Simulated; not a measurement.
## Ta2CN under changes of volume

One of the cells (11.035 Å³/atom); the others are scaled copies at fixed shape and fractional positions:

```
Ta N C
1.0
     3.14677    0.00000    0.00000
     0.00000    3.14677    0.00000
     0.00000    0.00000    4.45770
Ta N C
2 1 1
Direct
  0.50000 0.50000 0.50000
  0.00000 0.00000 0.00000
  0.50000 0.50000 0.00000
  0.00000 0.00000 0.50000
```

The cell comes from a database or a generator and needn't be the stable form of this composition.

| Quantity | Value |
| --- | --- |
| Program | unnamed code |
| Functional | LDA |
| Potentials or basis | built-in PAW |
| Cutoff | 420 eV (not typed: the program's choice for these potentials) |
| k mesh | 8 × 8 × 6 |
| Occupations | fermi-dirac, width 0.05 eV |
| Spin | no spin polarisation |

| volume (Å³/atom) | energy over the lowest point (meV/atom) | pressure (GPa) |
| --- | --- | --- |
| 10.373 | 1.09 | 4.8 |
| 10.594 | 0.00 | -3.0 |
| 10.814 | 9.10 | -10.0 |
| 11.035 | 27.32 | -16.3 |
| 11.256 | 53.68 | -21.9 |
| 11.477 | 87.32 | -26.9 |
| 11.697 | ? | ? |

Problem. What does the run at 11.697 Å³/atom give?

Solution. Energy over the lowest point 127.49 meV/atom; pressure -31.3 GPa.

Worked out: A Birch-Murnaghan fit of order 3 (a polynomial in V^(-2/3)) to the other rows has its minimum at 10.50 Å³/atom with B0 = V·E''(V) = 369 GPa and B' = 4.4 at fixed shape and positions, which overstates the stiffness. It gives 127.23 meV/atom at 11.697 Å³/atom, against the run's 127.49, and -dE/dV = -31.2 GPa, against -31.3.

Energies are extrapolated to zero smearing.

Caveats: the PAW data sets come from PBE, with cores solved anew for the run's functional, which leaves a small shift of forces and pressure.

Timing: 7 timed runs behind this (LDA single point; inputs of 4 atoms) took 1.6 to 2.1 s of wall time each (median 1.9 s), on 2 threads of Intel Xeon Platinum 8375C (Ice Lake). Launch command: `dft run input.yaml --threads 2 --pin off --max-ram 5632MiB --backend cpu --events-out ev --progress --plain --runs-dir out`. The hosts were shared, and the program was a development build.
